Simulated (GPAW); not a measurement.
The system is LaTe.

```
CELL_PARAMETERS angstrom
0.00000 3.21800 3.21800
3.21800 0.00000 3.21800
3.21800 3.21800 0.00000
ATOMIC_POSITIONS crystal
La 0.00000 0.00000 0.00000
Te 0.50000 0.50000 0.50000
```

| Quantity | Value |
| --- | --- |
| Program | GPAW 26.7.0 |
| Task | single point |
| Functional | PBE |
| Potentials or basis | GPAW PAW data sets (gpaw-data 1.2.1) |
| Cutoff | 800 eV |
| Basis | pw |
| k mesh | 7 × 7 × 7 |
| Occupations | fermi-dirac, width 0.05 eV |
| Spin | no spin polarisation |

On this cell: pressure 1.3 GPa; largest force zero by symmetry; band gap on the k mesh none (metal or under the smearing width).

The same run follows on a disturbed copy (atoms moved at random, drawn with an rms of 0.05 Å):

```xyz
2
Lattice="0.0000 3.2180 3.2180 3.2180 0.0000 3.2180 3.2180 3.2180 0.0000" Properties=species:S:1:pos:R:3 pbc="T T T"
La    0.0380   -0.0121    0.0062
Te    3.2500    3.2070    3.1954
```

What does the disturbed cell give?

The energy (extrapolated to zero smearing) moves by +1.2 meV/atom; pressure 1.3 GPa; largest force 0.167 eV/Å; band gap on the k mesh none (metal or under the smearing width).

Forces in eV/Å, atoms in the order of the input:
```
La  -0.034  0.006 -0.163
Te   0.034 -0.006  0.163
```

Caveats: one-centre terms of the f shell are cut off.

Timing: of two timed runs behind this (PBE single point; inputs of 2 atoms), the shorter took 29 s of wall time and the longer 3.6 min, on one thread of Arm Neoverse V2 or Intel Xeon Platinum 8375C (Ice Lake). The hosts were shared, so the times are rough.
